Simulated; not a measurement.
**Field gradients of AlH₃O₃ from run to run**

Cell of run 1: a Materials Project structure (computed, not necessarily an observed phase), atoms as given.

Space group P-1 (No. 2); a = 5.0597, b = 6.2853, c = 7.0381 Å, α = 83.38°, β = 80.89°, γ = 81.41°.

| site | Wyckoff | site symmetry | x | y | z |
| --- | --- | --- | --- | --- | --- |
| Al1 | 2i | 1 | 0.0192 | 0.6651 | 0.3363 |
| Al2 | 2i | 1 | 0.5303 | 0.8352 | 0.1658 |
| H5 | 2i | 1 | 0.8803 | 0.9211 | 0.8787 |
| H6 | 2i | 1 | 0.3600 | 0.5200 | 0.1133 |
| H8 | 2i | 1 | 0.2192 | 0.2675 | 0.3219 |
| H9 | 2i | 1 | 0.2350 | 0.9717 | 0.6219 |
| H11 | 2i | 1 | 0.4044 | 0.6941 | 0.4990 |
| H14 | 2i | 1 | 0.2062 | 0.5407 | 0.8733 |
| O17 | 2i | 1 | 0.6994 | 0.1991 | 0.5834 |
| O18 | 2i | 1 | 0.1782 | 0.3783 | 0.4140 |
| O19 | 2i | 1 | 0.7541 | 0.5712 | 0.2171 |
| O21 | 2i | 1 | 0.2710 | 0.6684 | 0.0945 |
| O24 | 2i | 1 | 0.8125 | 0.9372 | 0.2686 |
| O26 | 2i | 1 | 0.3108 | 0.1028 | 0.1014 |

One atom of each set is listed.

All runs are DFT with the program (plane waves and PAW, scalar-relativistic unless spin–orbit coupling is named, Γ-centred meshes, Fermi–Dirac smearing where given) in this cell.

Run 1: PBE, atoms as given; 420 eV, 5×4×4 k-points, smearing 0.02 eV.
Run 2: r2SCAN, atoms as given; 500 eV, 5×4×4 k-points, smearing 0.02 eV.
Run 3: PBE, gradients read without the response of the cores, atoms as given; 420 eV, 5×4×4 k-points, smearing 0.02 eV.

**Question.** What does each run give, and what moves the gradients most?

**Answer.** 

```json
{"run": "1", "O17 V_zz (η)": "10.89 (0.30)", "O18 V_zz (η)": "11.36 (0.54)", "O19 V_zz (η)": "11.82 (0.55)", "O21 V_zz (η)": "11.71 (0.25)", "O26 V_zz (η)": "10.48 (0.38)"}
{"run": "2", "O17 V_zz (η)": "11.39 (0.29)", "O18 V_zz (η)": "11.74 (0.51)", "O19 V_zz (η)": "12.20 (0.52)", "O21 V_zz (η)": "12.29 (0.25)", "O26 V_zz (η)": "10.94 (0.37)"}
{"run": "3", "O17 V_zz (η)": "11.19 (0.30)", "O18 V_zz (η)": "11.67 (0.54)", "O19 V_zz (η)": "12.14 (0.55)", "O21 V_zz (η)": "12.02 (0.25)", "O26 V_zz (η)": "10.77 (0.38)"}
```

V_zz in 10²¹ V/m²; 5 of the 14 sets of like atoms are followed. Against run 1, the gradient tensors on these sites move by at most 0.60 in run 2 (O21), 0.33 in run 3 (O19). Taken one at a time, the functional (r2SCAN with its higher cutoff) moves the tensors on these sites by up to 0.60 (largest principal value of the change, on O21), the response of the cores by 0.33 (O19).

In run 2 the atoms aren't at the calculated equilibrium (largest force 0.55 eV/Å). The cell isn't the equilibrium one in run 2 (calculated pressure -5 GPa), and the entry's cell may itself be off.

Time and hardware: 3 timed runs behind this (inputs of 28 atoms) took 58 s to 2 min of wall time each, on one thread of Intel Xeon Platinum 8259CL (Skylake/Cascade Lake). Launch command: `dft run input.yaml --threads 1 --pin off --max-ram 2560MiB --backend cpu --events-out ev --progress --plain --runs-dir out`. The hosts were shared, and the program was a development build.
